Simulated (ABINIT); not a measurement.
# CuAu3: single point with PBE

The system is CuAu3.

```
Au Cu
1.0
     3.98000    0.00000    0.00000
     0.00000    3.98000    0.00000
     0.00000    0.00000    3.98000
Au Cu
3 1
Cartesian
  2.0776 1.9893 -0.0131
  1.9556 -0.0263 1.9586
  0.0194 1.9762 1.9259
  0.0041 0.0183 0.0332
```

The cell isn't the ideal one: atoms moved at random, drawn with an rms of 0.05 Å.

- Program: ABINIT 10.8.3 (patched build)
- Task: single point
- Functional: PBE
- Potentials or basis: JTH PAW PBE v2.0
- Cutoff: 707 eV
- k mesh: 7 × 7 × 7
- Occupations: fermi-dirac, width 0.05 eV
- Spin: no spin polarisation
- Fine-grid cutoff: 1306.15 eV

| Quantity | Value |
| --- | --- |
| Pressure | 8.7 GPa |
| Largest force | 0.693 eV/Å |
| Band gap on the k mesh | none (metal or under the smearing width) |
| Valence electrons inside the program's atomic spheres | Au 9.55; Cu 17.32 |

Forces on the atoms (eV/Å):
```
Au  -0.477 -0.099 -0.493
Au   0.275  0.217  0.315
Au   0.113 -0.020  0.524
Cu   0.089 -0.099 -0.346
```

Stress tensor (GPa, compression positive):
```
 8.70 -0.12  0.48
-0.12  8.69  0.14
 0.48  0.14  8.68
```

Levels at points of the mesh, in eV from the Fermi level:
| k point | band 24 | band 25 | band 26 | band 27 | band 28 | band 29 |
| --- | --- | --- | --- | --- | --- | --- |
| (0.00, 0.00, 0.00) | -1.40 | -1.40 | 1.10 | 1.12 | 1.14 | 6.00 |

Wall time 23 min on 1 thread of Arm Neoverse V1 (shared host), peak memory 0.49 GiB.

Spin-orbit coupling is left out, which matters for the levels of Au.
